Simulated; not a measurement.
## NaGa4: single run

The input file (plane waves):

```yaml
crystal:
  lattice:
    - [0.0, 4.243811, 0.0]
    - [4.243811, 0.0, 0.0]
    - [2.121906, 2.121906, -5.654402]
  atoms:
    - { symbol: Ga, position: [0.75, 0.25, 0.5] }
    - { symbol: Ga, position: [0.25, 0.75, 0.5] }
    - { symbol: Na, position: [0.0, 0.0, 0.0] }
    - { symbol: Ga, position: [0.3888, 0.3888, 0.2224] }
    - { symbol: Ga, position: [0.6112, 0.6112, 0.7776] }
  symmetry: { detect: false }
kpoints:
  mp_grid: { grid: [5, 5, 5], shift: [0, 0, 0] }
magnetization:
  spin_polarized: false
scf:
  occupations: { method: fermi_dirac }
hamiltonian:
  pseudopotentials: { kind: paw }
  xc: r2scan
basis:
  ecutwfc: "550 eV"
output:
  forces: true
  stress: true
  eigenvalues: true
  write_density: true
  write_potential: true
  elf: true
  volumetric_format: npy
```

Launch command:

```bash
dft run input.yaml --threads 1 --pin off --max-ram 2560MiB --backend cpu --events-out ev --progress --plain --runs-dir out
```

Origin of the cell: a database entry, scaled a little.

The smearing width isn't typed, so it takes its default of 0.1 eV.

Output (shortened):

```
Pseudopotentials: kind: paw
Pseudopotential: Ga, paw, valence charge 13, recommended cutoff 500 eV (meta_gga), Ga.paw
Pseudopotential: Na, paw, valence charge 9, recommended cutoff 500 eV (meta_gga), Na.paw
Functional definition: r2SCAN
  exchange = r2scan_x(k0 = k0, k1 = k1, a1 = a1)
  correlation = r2scan_c
Crystal: 5 atoms, lattice volume = 101.835 Å³
Basis set: ecut = 550 eV, 2977 PW (Γ), exchange–correlation on 144×144×200 points (64 copies of the dense FFT grid, shifted against one another)
Bands: 37, of which v1, the nominal top of the filled ones, is band 31 counted from 1 (30 counted from 0)
Symmetry: 1 space group operations
k-points: 63 of 125 (time reversal used)
[… 6 lines left out …]
Initial density: superposition of atomic densities (neutral atoms: chi_scale 0, normalization atom), corrected by the library's trained network
Functional: x = r2scan, c = r2scan; τ floored in thin density (d = 2e-4 eV/Å³)
SCF iter   1: F=—  HF=-16650.575794 eV  Δρ=1.02e-2  dr2=5.93e-2  dr2_τ=4.84e-3
SCF iter   2: F=—  HF=-16650.591508 eV  Δρ=3.36e-3  dr2=1.43e-2  dr2_τ=3.56e-4  defer=22
SCF iter   3: F=—  HF=-16650.590417 eV  Δρ=2.38e-3  dr2=7.35e-3  dr2_τ=7.39e-5  defer=22
SCF iter   4: F=—  HF=-16650.589390 eV  Δρ=4.73e-4  dr2=6.84e-4  dr2_τ=4.32e-6  defer=22
SCF iter   5: F=—  HF=-16650.589403 eV  Δρ=2.61e-4  dr2=1.48e-4  dr2_τ=6.46e-7  defer=22
SCF iter   6: F=—  HF=-16650.589407 eV  Δρ=9.19e-5  dr2=1.06e-5  dr2_τ=9.69e-8  defer=22
SCF iter   7: F=—  HF=-16650.589410 eV  Δρ=6.80e-5  dr2=4.24e-6  dr2_τ=4.49e-8  defer=22
SCF iter   8: F=—  HF=-16650.589408 eV  Δρ=2.11e-5  dr2=6.21e-7  dr2_τ=7.91e-9  defer=22
SCF iter   9: F=-16650.589408 eV  HF=-16650.589408 eV  Δρ=5.37e-6  dr2=5.54e-8  dr2_τ=5.76e-10
SCF 1 converged in 9 iterations: F = -16650.589408 eV  dr2 = 5.54e-8
SCF converged after 9 iterations
Free energy (F): -16650.589408 eV
Harris-Foulkes:  -16650.589408 eV  (|F-HF|=8.24e-9)
Internal energy: -16650.552867 eV  (E = F + TS)
E sigma→0 (E₀):  -16650.571138 eV
Entropy (-TS):   -0.036541 eV (-7.308 meV/atom)
Fermi energy:    7.635220 eV
--- Per-component energies (eV) ---
  E_band       = -462.416291
  E_kinetic    = 579.637595
  E_local      = -9184.149562  (includes V_loc(G=0)·N_el)
  E_nonlocal   = 1815.295464
  E_hartree    = 4169.814574
  E_xc         = -286.429563
  E_vxc        = -294.448728  (∫ρ·V_xc dr)
  E_paw        = -8273.788436  (= ΣΔE_a)
  E_vpaw       = -1736.602455  (= ΣTr[D̂ρ^β])
  E_aug_tail   = 0.000009  (compensation charges beyond the density's cutoff)
  E_vtau       = 18.221709  (kinetic-family band-sum trace: ∫τ·v_τ [+ j·A + Jᵃ·Aᵃ] dr)
  E_ewald      = -5468.294402
  E_core_change = -2.638547  (= ΣΔE_core)
  E_smearing   = -0.036541  (= −TS)
  Σ components = -16650.589408   (vs F -16650.589408, Δ=0.00e0)
--- Forces (eV/Å), atoms counted from 1 ---
  atom   1  Ga     0.000000    -0.000000    -0.000000
  atom   2  Ga    -0.000000     0.000000    -0.000000
  atom   3  Na    -0.000000     0.000000     0.000000
  atom   4  Ga    -0.000000    -0.000000    -0.009991
  atom   5  Ga     0.000000     0.000000     0.009991
  max |Σ_I F_I| component: 1.34e-8 eV/Å
--- Stress (GPa, compression-positive) ---
       -1.150598       0.000001       0.000003
        0.000001      -1.150598       0.000003
        0.000003       0.000003      -3.281318
  P = ⅓ Tr σ = -1.8608 GPa (-18.608 kbar)
```

Caveats: no moments, though an odd count or open d shells may carry them; the k mesh is coarse if the cell is a metal.

The run took 87 s of wall time on 1 CPU thread(s) of a shared host, from the program's own first density.
